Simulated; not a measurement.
A (010) slab of TiMo (Cmmm (No. 65)), 5 planes, outer planes TiMo (top) and TiMo (bottom), with 10 atoms (Ti5Mo5) in a surface cell of A = 13.688 Å², as cut from the bulk:

```yaml
crystal:
  lattice:
    - [3.18408, 0.00000, 0.00000]
    - [0.00000, 4.29901, 0.00000]
    - [0.00000, 0.00000, 24.32613]
  atoms:
    - { symbol: Ti, position: [0.00000, 0.50000, 0.30831] }
    - { symbol: Mo, position: [0.50000, 0.00000, 0.30831] }
    - { symbol: Ti, position: [0.50000, 0.50000, 0.40416] }
    - { symbol: Mo, position: [0.00000, 0.00000, 0.40416] }
    - { symbol: Ti, position: [0.00000, 0.50000, 0.50000] }
    - { symbol: Mo, position: [0.50000, 0.00000, 0.50000] }
    - { symbol: Ti, position: [0.50000, 0.50000, 0.59584] }
    - { symbol: Mo, position: [0.00000, 0.00000, 0.59584] }
    - { symbol: Ti, position: [0.00000, 0.50000, 0.69169] }
    - { symbol: Mo, position: [0.50000, 0.00000, 0.69169] }
```

The calculation used DFT PBE, scalar-relativistic, plane waves, PAW. Cutoff 420 eV; k points 11×8×1 on the computed 10-atom cell (Γ-centred); Gaussian smearing, width 0.10 eV; no spin polarisation. The cell repeats along c with a dipole correction in the vacuum.

Against the same 10 atoms in the bulk, the slab as cut lies 3.910 eV higher and the relaxed slab 3.695 eV higher.

Question: Work out the surface energy before and after relaxation.

Answer: The slab has two faces, so γ = (E_slab − N·E_bulk)/(2A), the mean of both. As cut: 3.910/(2 × 13.688) = 0.1428 eV/Å², and 1 eV/Å² = 16.02 J/m², so γ = 2.29 J/m². Relaxed: 3.695/(2 × 13.688) = 0.1350 eV/Å² = 2.16 J/m². Relaxation recovers 5 % of the cost of cutting.

Question: What is the ideal work of this cut, per area?

Answer: Griffith's ideal work is 2γ: 4.58 J/m² if the new faces stay rigid, 4.32 J/m² if they relax. One thickness was run, 5 planes, so γ can still shift with it.

Wall time of the runs, where recorded: PBE single point (2 runs, 2 to 10 atoms), 10 to 82 s each on one thread (processor not recorded); PBE cell relaxation (2 atoms), 69 s on one thread of Arm Neoverse V2; PBE relaxation (10 atoms), 8.7 min on one thread (processor not recorded). Launch command of the longest: `dft run input.yaml --threads 1 --pin off --max-ram 3072MiB --backend cpu --events-out ev --progress --plain --runs-dir out`. The times give a sense of scale, and aren't a controlled comparison. Some hosts were shared, and the program was a development build.
